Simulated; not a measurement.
# SiO2 (P6_422): a series of runs

One crystal, SiO2, is run at these levels: PBE, RPBE+D3(BJ); tasks: relaxation of cell and atoms.

Program: an electronic-structure code. These are calculated values, not measurements. Logs are shortened: lines on timing, memory, paths and dates and some standing lists are left out, and cuts for length are marked.

### Step 1. Starting point

It takes space group P6_422 (No. 181, hexagonal). The conventional cell has a = 5.061 Å, b = 5.061 Å, c = 5.541 Å, α = 90.00°, β = 90.00°, γ = 120.00°. Si (site symmetry 222) is surrounded by 4 O at 1.61 Å. Around O (site symmetry 2) lie 2 Si at 1.61 Å.

The cell comes from a database or a generator and needn't be the stable form of this composition.

### Step 2. Relaxation of cell and atoms, PBE

Input file input.yaml:

```yaml
crystal:
  lattice:
    - [5.0605222284, 0.0, 0.0]
    - [-2.5302611142, 4.3825408062, 0.0]
    - [0.0, 0.0, 5.54135331]
  atoms:
    - { symbol: Si, position: [0.5, 0.0, 0.0] }
    - { symbol: Si, position: [0.5, 0.5, 0.6666666667] }
    - { symbol: Si, position: [0.0, 0.5, 0.3333333333] }
    - { symbol: O, position: [0.20860537, 0.79139463, 0.1666666667] }
    - { symbol: O, position: [0.20860537, 0.41721074, 0.5] }
    - { symbol: O, position: [0.41721074, 0.20860537, 0.8333333333] }
    - { symbol: O, position: [0.79139463, 0.20860537, 0.1666666667] }
    - { symbol: O, position: [0.79139463, 0.58278926, 0.5] }
    - { symbol: O, position: [0.58278926, 0.79139463, 0.8333333333] }
hamiltonian:
  xc: pbe
  pseudopotentials: { kind: paw }
kpoints:
  mp_grid: { grid: [6, 6, 5] }
scf:
  occupations: { method: fermi_dirac, width: 0.05 }
output:
  forces: true
  stress: true
  eigenvalues: true
relax:
  f_tol: 0.01
  max_steps: 40
  cell: { stress_tol: 0.05 }
```

Potentials or basis: built-in PAW.

On the command line:

```
$ dft run input.yaml --threads 4 --pin off --max-ram 11264MiB --backend cpu --events-out ev --progress --plain --runs-dir out
```

Log:

```text
Warning: RAYON_NUM_THREADS=4 ignored (pool sized by the plan → 4); use --threads N
Engine: dft, aarch64-unknown-linux-gnu
Pseudopotentials: kind: paw
Pseudopotential: Si, paw, valence charge 4, recommended cutoff 420 eV (normal), Si.paw
Pseudopotential: O, paw, valence charge 6, recommended cutoff 420 eV (normal), O.paw
Functional definition: PBE
  parameter kappa = 0.804
  parameter beta = 0.06672455060314922
  exchange = pbe_x(kappa = kappa, mu = beta*pi^2/3)
  correlation = pbe_c(beta = beta)
Crystal: 9 atoms, lattice volume = 122.896 Å³
Basis set: ecut = 420 eV, 2449 PW (Γ), exchange–correlation on 72×72×80 points (8 copies of the dense FFT grid, shifted against one another)
Bands: 33, of which v1, the nominal top of the filled ones, is band 24 counted from 1 (23 counted from 0)
Symmetry: 12 space group operations
Space group: P6422 (ITA 181), of the structure as read, at distance tolerance 5.0e-5 Å
k-points: 21 of 180 (time reversal used)
Non-local potential: Si, projectors of the file, l = 0: 2, l = 1: 2, l = 2: 2
Non-local potential: O, projectors of the file, l = 0: 2, l = 1: 2, l = 2: 1
PAW form: soft (Blöchl's): semilocal exchange-correlation on the pseudo side does not see the compensation charge
PAW one-centre angular grid: Si, 110 points (default); XC on 64 Gauss nodes
PAW one-centre angular grid: O, 110 points (default); XC on 64 Gauss nodes
Initial density: superposition of atomic densities (neutral atoms: chi_scale 0, normalization atom), corrected by the library's trained network
Initial wavefunctions: pseudopotential atomic-orbital guess
Functional: x = pbe(κ = 0.804, μ = 0.2195149727645171), c = pbe(β = 0.06672455060314922)
SCF iter   1: F=—  HF=-5322.137756 eV  |F-HF|=—  |Δ(HF+E_count)|=         —  Δρ=1.63e-3  dr2=2.10e-3  ethr=1.77e-3  ⟨swp⟩=6.7  Hψ=3823  notcnv=0  defer=16
preconditioner: auto → Resta (q_TF=auto, 2.333 Å⁻¹)  ε∞=2.9  [insulator: Δε(μ)=5.700 eV  Ē_g=16.849 eV  σ=0.050 eV  W_gap=1.00  n_scr=22 (ndim 8)  ℏωp=23.2 eV  f_vac=0.192  D(μ)=0.00/eV (n_scr^D=0)  ε∞_Penn≈2.9]
SCF iter   2: F=—  HF=-5322.139657 eV  |F-HF|=—  |Δ(HF+E_count)|=   1.90e-3  Δρ=5.94e-4  dr2=1.77e-4  ethr=4.37e-6  ⟨swp⟩=2.3  Hψ=1360  notcnv=0  defer=28
SCF iter   3: F=—  HF=-5322.140042 eV  |F-HF|=—  |Δ(HF+E_count)|=   3.85e-4  Δρ=2.47e-4  dr2=4.22e-5  ethr=3.69e-7  ⟨swp⟩=2.7  Hψ=1181  notcnv=0  defer=28
SCF iter   4: F=—  HF=-5322.140084 eV  |F-HF|=—  |Δ(HF+E_count)|=   4.24e-5  Δρ=3.96e-5  dr2=1.76e-6  ethr=8.79e-8  ⟨swp⟩=2.0  Hψ=1057  notcnv=0  defer=28
SCF iter   5: F=—  HF=-5322.140086 eV  |F-HF|=—  |Δ(HF+E_count)|=   1.88e-6  Δρ=7.94e-6  dr2=1.28e-7  ethr=3.66e-9  ⟨swp⟩=3.0  Hψ=1327  notcnv=0  defer=28
SCF iter   6: F=-5322.140086 eV  HF=-5322.140086 eV  |F-HF|=6.78e-9  |Δ(HF+E_count)|=   1.66e-7  Δρ=1.70e-6  dr2=5.41e-9  ethr=2.08e-10  ⟨swp⟩=11.4  Hψ=3193  notcnv=0
SCF 1 converged in 6 iterations: F = -5322.140086 eV  dr2 = 5.41e-9
[... 74 lines left out ...]
E sigma→0 (E₀):  -5322.192375 eV
Fermi energy:    4.499429 eV
--- Per-component energies (eV) ---
  E_band       = -250.257762
  E_kinetic    = 1204.578030
  E_local      = -3194.433175  (includes V_loc(G=0)·N_el)
  E_nonlocal   = 359.422897
  E_hartree    = 1159.702673
  E_xc         = -611.455444
  E_vxc        = -709.557341  (∫ρ·V_xc dr)
  E_paw        = -2493.638738  (= ΣΔE_a)
  E_vpaw       = -229.689142  (= ΣTr[D̂ρ^β])
  E_aug_tail   = 0.015600  (compensation charges beyond the density's cutoff)
  E_ewald      = -1746.384217
  E_smearing   = -0.000000  (= −TS)
  E_closure    = 0.000000  (closes the sum)
  Σ components = -5322.192375   (vs F -5322.192375, Δ=0.00e0)
--- Forces (eV/Å), atoms counted from 1 ---
  atom   1  Si     0.00000000     0.00000000    -0.00000000
  atom   2  Si     0.00000000    -0.00000000     0.00000000
  atom   3  Si    -0.00000000    -0.00000000    -0.00000000
  atom   4  O      0.00009856    -0.00005691     0.00000000
  atom   5  O      0.00000000     0.00011381    -0.00000000
  atom   6  O      0.00009856     0.00005691     0.00000000
  atom   7  O     -0.00009856     0.00005691    -0.00000000
  atom   8  O      0.00000000    -0.00011381     0.00000000
  atom   9  O     -0.00009856    -0.00005691    -0.00000000
  max |Σ_I F_I| component: 2.26e-17 eV/Å
--- Stress (GPa, compression-positive) ---
        0.010156       0.000000      -0.000000
       -0.000000       0.010156       0.000000
       -0.000000       0.000000       0.010816
  P = ⅓ Tr σ = 0.0104 GPa (0.104 kbar)
--- Band table (eV; the first three rows and the last of 21) ---
  k-point 0: bands = ["-17.6311", "-16.2179", "-16.2179", "-15.6349", "-15.6029", "-15.6029", "-6.8329", "-6.8329", "-4.0229", "-3.7159", "-3.6226", "-3.6226", "-1.1700", "-1.1117", "-1.1117", "-0.8557", "-0.0298", "-0.0211", "-0.0211", "0.6784", "0.6784", "1.2008", "1.2008", "1.4607", "7.1913", "10.4992", "10.4992", "10.7472", "10.7472", "11.4263", "12.5336", "13.7092", "14.4314"]
  k-point 1: bands = ["-17.5611", "-16.6418", "-15.8454", "-15.6311", "-15.6049", "-15.6039", "-7.5408", "-5.9597", "-4.0622", "-3.9261", "-3.8743", "-3.2574", "-1.1895", "-1.0985", "-0.9394", "-0.7493", "-0.2014", "-0.0982", "-0.0320", "0.1883", "0.8083", "1.0878", "1.5023", "1.5248", "7.5529", "10.2998", "10.3330", "10.6286", "11.2490", "11.6751", "12.3555", "13.5412", "13.8939"]
  k-point 2: bands = ["-17.3574", "-17.0395", "-15.6218", "-15.6206", "-15.6117", "-15.6054", "-7.9428", "-5.0770", "-4.3430", "-4.1201", "-4.0941", "-2.9829", "-1.1008", "-0.9773", "-0.7996", "-0.5077", "-0.4615", "-0.2655", "-0.2653", "-0.1027", "0.5609", "1.3208", "1.5979", "1.6474", "8.4655", "9.5526", "10.0961", "10.9824", "11.7032", "11.9276", "12.3345", "13.1627", "13.5374"]
  k-point 20: bands = ["-17.1457", "-16.6161", "-16.4229", "-15.6437", "-15.6309", "-15.6222", "-6.5218", "-5.9879", "-5.1539", "-3.7193", "-3.4059", "-3.4054", "-1.5239", "-1.1855", "-1.1359", "-0.4024", "-0.3108", "-0.2676", "0.4483", "0.6428", "0.7158", "0.9025", "0.9516", "1.1643", "9.8461", "10.6479", "11.1577", "11.2333", "11.5125", "11.7273", "11.7995", "12.3085", "12.7835"]
--- Relaxed structure (5 steps of the walk, 5 accepted, 2 SCFs on fresh bases) ---
  F+E_penalty+E_count = -5322.19237454 eV   max|allowed force component| = 1.138e-4 eV/Å   (the final SCF, on the basis selected at the relaxed cell)
  cell:  # Å, volume = 126.0703 Å³
    - [5.105370837045629, 0.0, 2.450380080179442e-34]
    - [-2.5526854185228145, 4.4213808406217385, -3.7635348074462245e-35]
    - [2.683205636737101e-34, 1.0732822546948405e-34, 5.585055801840119]
  atoms:
    - { symbol: Si, position: [0.5, 1.3056759504578948e-20, 0.0] }
    - { symbol: Si, position: [0.5, 0.49999999999999994, 0.6666666666666665] }
    - { symbol: Si, position: [-2.7755575615628914e-17, 0.49999999999999994, 0.33333333333333326] }
    - { symbol: O, position: [0.20801952827479842, 0.7919804717252016, 0.16666666666666663] }
    - { symbol: O, position: [0.20801952827479842, 0.41603905654959683, 0.49999999999999994] }
    - { symbol: O, position: [0.4160390565495969, 0.20801952827479842, 0.8333333333333331] }
    - { symbol: O, position: [0.7919804717252017, 0.20801952827479842, 0.16666666666666663] }
    - { symbol: O, position: [0.7919804717252017, 0.5839609434504031, 0.49999999999999994] }
    - { symbol: O, position: [0.5839609434504032, 0.7919804717252016, 0.8333333333333331] }
```

It took 27 s on 4 threads of Arm Neoverse N1, shared host; peak memory 0.43 GiB.

Results:

```yaml
Free_energy: -5322.1924 eV
Relaxed_volume: 14.01 Å³/atom
Relaxed_cell: a = 5.105 Å, b = 5.105 Å, c = 5.585 Å, α = 90.00°, β = 90.00°, γ = 120.00°
Space_group_after_relaxing_to_0.05_Å: P6_422 (No. 181)
Energy_gained_by_relaxing: 5.8 meV/atom
Ionic_steps: 7
Pressure_after_relaxing: 0.0 GPa
Band_gap_on_the_k_mesh: 5.54 eV, indirect (least direct gap 5.73 eV)
```

The path:
```tsv
step	energy change (eV)	largest force (eV/Å)	volume (Å³)
1	0.0000	0.2477	122.90
2	-0.0307	0.1517	124.45
3	-0.0386	0.0478	126.06
4	-0.0399	0.0006	125.92
5	-0.0522	0.0006	125.92
6	-0.0518	0.0001	126.07
7	-0.0523	0.0001	126.07
```

Final structure:
```
CELL_PARAMETERS angstrom
5.10537 0.00000 0.00000
-2.55269 4.42138 0.00000
0.00000 0.00000 5.58506
ATOMIC_POSITIONS crystal
Si 0.50000 0.00000 0.00000
Si 0.50000 0.50000 0.66667
Si 0.00000 0.50000 0.33333
O 0.20802 0.79198 0.16667
O 0.20802 0.41604 0.50000
O 0.41604 0.20802 0.83333
O 0.79198 0.20802 0.16667
O 0.79198 0.58396 0.50000
O 0.58396 0.79198 0.83333
```

Levels at points of the mesh, in eV from the valence-band top:
| k point | band 22 | band 23 | band 24 | band 25 | band 26 | band 27 |
| --- | --- | --- | --- | --- | --- | --- |
| (0.00, 0.00, 0.00) | -0.45 | -0.45 | -0.19 | 5.54 | 8.85 | 8.85 |
| (0.00, -0.50, 0.00) | -0.96 | -0.34 | -0.01 | 7.59 | 8.40 | 9.51 |

Caveat: odd divisions of the mesh miss points on the zone boundary, where band edges often lie, so the gap on the mesh can be too wide; the plane-wave basis is chosen anew once the cell has moved, so the energies of steps on either side of that aren't comparable; the pressure holds a Pulay correction of +0.6 GPa for the finite cutoff. PBE gaps usually lie below the measured ones, often by a third to a half.

### Step 3. Relaxation of cell and atoms, RPBE+D3(BJ)

Edit input.yaml of step 2 so:

```diff
@@ -16,4 +16,5 @@
 hamiltonian:
-  xc: pbe
+  xc: rpbe
   pseudopotentials: { kind: paw }
+  dispersion: d3bj
 kpoints:
@@ -26,2 +27,6 @@
   eigenvalues: true
+  write_density: true
+  write_potential: true
+  elf: true
+  volumetric_format: npy
 relax:
```

Potentials or basis: built-in PAW.

On the command line:

```
$ dft run input.yaml --threads 4 --pin off --max-ram 11264MiB --backend cpu --events-out ev --progress --plain --runs-dir out
```

It took 25 s on 4 threads of Arm Neoverse N1, shared host; peak memory 0.44 GiB.

It converged, with:

* Free energy: -5345.6583 eV
* Relaxed volume: 13.73 Å³/atom
* Relaxed cell: a = 5.071 Å, b = 5.071 Å, c = 5.550 Å, α = 90.00°, β = 90.00°, γ = 120.00°
* Space group after relaxing (to 0.05 Å): P6_422 (No. 181)
* Energy gained by relaxing: 3.6 meV/atom
* Ionic steps: 6
* Pressure after relaxing: 0.0 GPa
* Band gap on the k mesh: 5.86 eV, indirect (least direct gap 6.03 eV)

Step by step:
| step | energy change (eV) | largest force (eV/Å) | volume (Å³) |
| --- | --- | --- | --- |
| 1 | 0.0000 | 0.3248 | 122.90 |
| 2 | -0.0121 | 0.2484 | 123.57 |
| 3 | -0.0227 | 0.0913 | 124.39 |
| 4 | -0.0282 | 0.0270 | 123.90 |
| 5 | -0.0297 | 0.0006 | 123.59 |
| 6 | -0.0320 | 0.0006 | 123.59 |

Final structure:
```
CELL_PARAMETERS angstrom
5.07076 0.00000 0.00000
-2.53538 4.39140 0.00000
0.00000 0.00000 5.55029
ATOMIC_POSITIONS crystal
Si 0.50000 0.00000 0.00000
Si 0.50000 0.50000 0.66667
Si 0.00000 0.50000 0.33333
O 0.20557 0.79443 0.16667
O 0.20557 0.41114 0.50000
O 0.41114 0.20557 0.83333
O 0.79443 0.20557 0.16667
O 0.79443 0.58886 0.50000
O 0.58886 0.79443 0.83333
```

Levels at points of the mesh, in eV from the valence-band top:
```csv
k point,band 22,band 23,band 24,band 25,band 26,band 27
"(0.00, 0.00, 0.00)",-0.45,-0.45,-0.17,5.86,9.11,9.11
"(0.00, -0.50, 0.00)",-0.95,-0.35,-0.01,7.88,8.73,9.75
```

Caveat: odd divisions of the mesh miss points on the zone boundary, where band edges often lie, so the gap on the mesh can be too wide; the plane-wave basis is chosen anew once the cell has moved, so the energies of steps on either side of that aren't comparable; the pressure holds a Pulay correction of +0.5 GPa for the finite cutoff; the PAW data sets come from PBE, with cores solved anew for the run's functional, which leaves a small shift of forces and pressure. A k mesh can miss the band edges.
